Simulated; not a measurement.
# Response of ZrS2 to small distortions

```xyz
3
Lattice="3.6300 0.0000 0.0000 -1.8150 3.1437 0.0000 0.0000 0.0000 5.8500" Properties=species:S:1:pos:R:3 pbc="T T T"
Zr    0.0000    0.0000    0.0000
S     0.0000    2.0958    1.4578
S     1.8150    1.0479    4.3922
```

Atom numbers follow the list: Zr1, S2, S3.

The cell is COD entry 5910006, as deposited and not checked against the literature; nothing was relaxed.

Computed with DFT, PBE, all-electron LAPW, scalar-relativistic.

Settings: a Γ-centred 10×10×5 k mesh, Fermi–Dirac smearing of 0.01 eV, basis error target 1 meV/atom, no spin polarisation.

The unchanged cell is at 3.03 GPa.

Semilocal functionals give too small gaps.

x, y and z are the Cartesian axes of the cell as listed; fractional coordinates follow a strain, and an engineering shear is twice the off-diagonal strain component.

Problem. One change gave: energy change +5 meV/atom; stress change (xx, yy, zz, yz, xz, xy) 0.56, -0.44, 0.06, -1.56, -1.06, -0.71 GPa, compression positive; change of the force on S3 (0.139, 0.206, -0.009) eV/Å; gap on the k mesh 0.84 → 0.73 eV. Which change was it?
A. equal xy, yz and zx engineering shear strains of -1 %
B. equal xy, yz and zx engineering shear strains of -2 %
C. equal xy, yz and zx engineering shear strains of -3 %
D. equal xy, yz and zx engineering shear strains of +1 %
E. equal xy, yz and zx engineering shear strains of +3 %
F. equal xy, yz and zx engineering shear strains of +2 %

Solution. F. For equal xy, yz and zx engineering shear strains of -2 %: energy change +5 meV/atom; stress change (xx, yy, zz, yz, xz, xy) -0.54, 0.66, 0.06, 1.60, 0.99, 0.71 GPa, compression positive; change of the force on S2 (0.131, 0.215, 0.010) eV/Å; gap on the k mesh 0.84 → 0.75 eV. For equal xy, yz and zx engineering shear strains of +1 %: energy change +1 meV/atom; stress change (xx, yy, zz, yz, xz, xy) 0.28, -0.25, 0.02, -0.78, -0.52, -0.36 GPa, compression positive; change of the force on S2 (-0.069, -0.104, 0.002) eV/Å; gap on the k mesh 0.84 → 0.79 eV. For equal xy, yz and zx engineering shear strains of +3 %: energy change +11 meV/atom; stress change (xx, yy, zz, yz, xz, xy) 0.85, -0.57, 0.14, -2.32, -1.62, -1.07 GPa, compression positive; change of the force on S2 (-0.211, -0.305, 0.020) eV/Å; gap on the k mesh 0.84 → 0.67 eV. For equal xy, yz and zx engineering shear strains of -3 %: energy change +11 meV/atom; stress change (xx, yy, zz, yz, xz, xy) -0.80, 1.08, 0.15, 2.41, 1.46, 1.05 GPa, compression positive; change of the force on S2 (0.194, 0.325, 0.022) eV/Å; gap on the k mesh 0.84 → 0.68 eV. For equal xy, yz and zx engineering shear strains of -1 %: energy change +1 meV/atom; stress change (xx, yy, zz, yz, xz, xy) -0.27, 0.30, 0.02, 0.79, 0.50, 0.35 GPa, compression positive; change of the force on S2 (0.067, 0.106, 0.002) eV/Å; gap on the k mesh 0.84 → 0.80 eV.

Run times: 7 timed runs behind this (inputs of 3 atoms) took 60 s to 1.8 min of wall time each (median 1.7 min), on one thread of Arm Neoverse V1 or Intel Xeon Platinum 8259CL (Skylake/Cascade Lake). Launch command of the longest: `dft run input.yaml --threads 1 --pin off --max-ram 4096MiB --backend cpu --events-out ev --progress --plain --runs-dir out`. The hosts were shared with other jobs. The program was a development build.
